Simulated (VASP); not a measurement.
# GeS: molecular dynamics with a thermostat

GeS, Pnma (no. 62), 8 atoms in the cell. PBE, molecular dynamics; PAW potentials Ge, S (PBE set).

Ensemble: Nose-Hoover chain; Target temperature (K): 1000.

## Input

INCAR:
```
SYSTEM = GeS
GGA = PE
PREC = Normal
ENCUT = 260
EDIFF = 1E-6
NELMIN = 4
NELM = 60
ALGO = Normal
LREAL = Auto
LASPH = .TRUE.
ISMEAR = 0
SIGMA = 0.05
ISYM = 0
LWAVE = .FALSE.
LCHARG = .FALSE.
IBRION = 0
NSW = 60
POTIM = 2.0
TEBEG = 1000
ISIF = 2
RANDOM_SEED = 580754 0 0
MDALGO = 4
NHC_NCHAINS = 3
NHC_PERIOD = 30
KPAR = 2
```

KPOINTS:
```
k-points
0
Gamma
  1 3 3
```

POSCAR:
```
GeS
1.0
   10.4810000000      0.0000000000      0.0000000000
    0.0000000000      3.6460000000      0.0000000000
    0.0000000000      0.0000000000      4.2990000000
Ge S
4 4
Direct
    0.8779000000      0.7500000000      0.8723000000
    0.6221000000      0.2500000000      0.3723000000
    0.3779000000      0.7500000000      0.6277000000
    0.1221000000      0.2500000000      0.1277000000
    0.1505000000      0.7500000000      0.4977000000
    0.3495000000      0.2500000000      0.9977000000
    0.6505000000      0.7500000000      0.0023000000
    0.8495000000      0.2500000000      0.5023000000
```

Commands:
```
cat potpaw_PBE.64/Ge/POTCAR potpaw_PBE.64/S/POTCAR > POTCAR
mpirun -np 2 vasp_std > vasp.out
```

## Result

- Mean temperature (K): 612
- Rise of the mean potential energy above the start (meV/atom): 74.0
- Electronic steps per ionic step after the first: 4.1

Course of the run:

| Time (fs) | Temperature (K) | Potential energy less the first (meV/atom) |
|---|---|---|
| 2 | 998 | 0.0 |
| 12 | 865 | 15.2 |
| 20 | 641 | 41.0 |
| 30 | 422 | 67.4 |
| 38 | 417 | 70.1 |
| 48 | 584 | 56.3 |
| 56 | 751 | 44.8 |
| 66 | 881 | 43.1 |
| 74 | 860 | 57.1 |
| 84 | 665 | 91.5 |
| 92 | 455 | 122.1 |
| 102 | 304 | 144.5 |
| 110 | 331 | 144.7 |
| 120 | 498 | 130.9 |

REPORT:
```
MDALGO =   4
           NHC_NCHAINS =   3
            NHC_PERIOD =    30
            NHC_NRESPA =    1
                NHC_NS =  1
               SCALING =       0
                 CNEXP =     9.000   14.000
           RANDOM_SEED =            580754                0                0

   original number of atomic DOF:         21
   number of independent constraints:      0
   number of active DOF:                  21

========================================
         MD step No.       1
========================================

  Atomic velocities initialized by STEP_tb

  >Nose-Hoover_chains
                       xs       vs(fs^-1)
   nhc_s>  -0.22706975E-06  -0.45409230E-06
   nhc_s>  -0.13889371E-03  -0.27779707E-03
   nhc_s>  -0.13888889E-03  -0.27773919E-03

  >Energies
                    E_tot             E_pot             E_kin               EPS                ES
   e_b>   -0.35077663E+02   -0.35981009E+02    0.90334666E+00    0.23936192E-04   -0.24348515E-04

  >Temperature
               T_sim     T_inst
   tmprt>   1000.000    998.366

           RANDOM_SEED =            580754               48                0

[... steps left out ...]

========================================
         MD step No.      60
========================================

  >Nose-Hoover_chains
                       xs       vs(fs^-1)
   nhc_s>  -0.55361285E+00  -0.51479770E-02
   nhc_s>   0.10764519E+01   0.41319759E-01
   nhc_s>  -0.99758483E+00   0.18055941E-01

  >Energies
                    E_tot             E_pot             E_kin               EPS                ES
   e_b>   -0.35076801E+02   -0.34934167E+02    0.45069239E+00    0.40172305E+00   -0.99504977E+00

  >Temperature
               T_sim     T_inst
   tmprt>   1000.000    498.099

           RANDOM_SEED =            580754               48                0
```

OSZICAR:
```
N       E                     dE             d eps       ncg     rms          rms(c)
DAV:   1     0.131779947863E+03    0.13178E+03   -0.11112E+04   250   0.778E+02
DAV:   2    -0.247718125528E+02   -0.15655E+03   -0.15312E+03   330   0.167E+02
DAV:   3    -0.366364490906E+02   -0.11865E+02   -0.11817E+02   324   0.502E+01
DAV:   4    -0.368386027684E+02   -0.20215E+00   -0.20180E+00   332   0.747E+00
DAV:   5    -0.368434718906E+02   -0.48691E-02   -0.48659E-02   316   0.101E+00    0.132E+01
DAV:   6    -0.360041066623E+02    0.83937E+00   -0.25198E+00   316   0.626E+00    0.911E+00
DAV:   7    -0.359942584463E+02    0.98482E-02   -0.75232E-01   324   0.349E+00    0.219E+00
DAV:   8    -0.359804815611E+02    0.13777E-01   -0.11037E-01   324   0.142E+00    0.374E-01
DAV:   9    -0.359808510372E+02   -0.36948E-03   -0.10645E-02   332   0.533E-01    0.111E-01
DAV:  10    -0.359809409267E+02   -0.89890E-04   -0.52456E-04   332   0.105E-01    0.614E-02
DAV:  11    -0.359810029359E+02   -0.62009E-04   -0.13129E-04   348   0.581E-02    0.191E-02
DAV:  12    -0.359810061823E+02   -0.32464E-05   -0.20465E-05   324   0.219E-02    0.795E-03
[... left out ...]
     58 T=   419. E= -.35072617E+02 F= -.34879931E+02 E0= -.34879931E+02  EK= 0.38311E+00 SP= -.98E+00 SK= 0.40E+00
     59 T=   457. E= -.35072395E+02 F= -.34905723E+02 E0= -.34905723E+02  EK= 0.41763E+00 SP= -.99E+00 SK= 0.40E+00
[... last step whole ...]
       N       E                     dE             d eps       ncg     rms          rms(c)
DAV:   1    -0.349341415203E+02   -0.28418E-01   -0.13812E-02   414   0.142E+00    0.140E-02
DAV:   2    -0.349341668612E+02   -0.25341E-04   -0.24376E-04   270   0.693E-02    0.126E-02
DAV:   3    -0.349341669463E+02   -0.85132E-07   -0.34411E-06   284   0.986E-03    0.787E-03
DAV:   4    -0.349341667806E+02    0.16566E-06   -0.38269E-07   177   0.358E-03
     60 T=   498. E= -.35072169E+02 F= -.34934167E+02 E0= -.34934167E+02  EK= 0.45532E+00 SP= -.10E+01 SK= 0.40E+00
```

Limits: 120 fs of 8 atoms are too short for converged averages; the cell is only 3.6 Å across, so each atom moves in step with near copies of itself.

VASP 6.6.1 took 165 s on 2 cores (Intel Xeon Platinum 8488C (Sapphire Rapids)), a shared host.
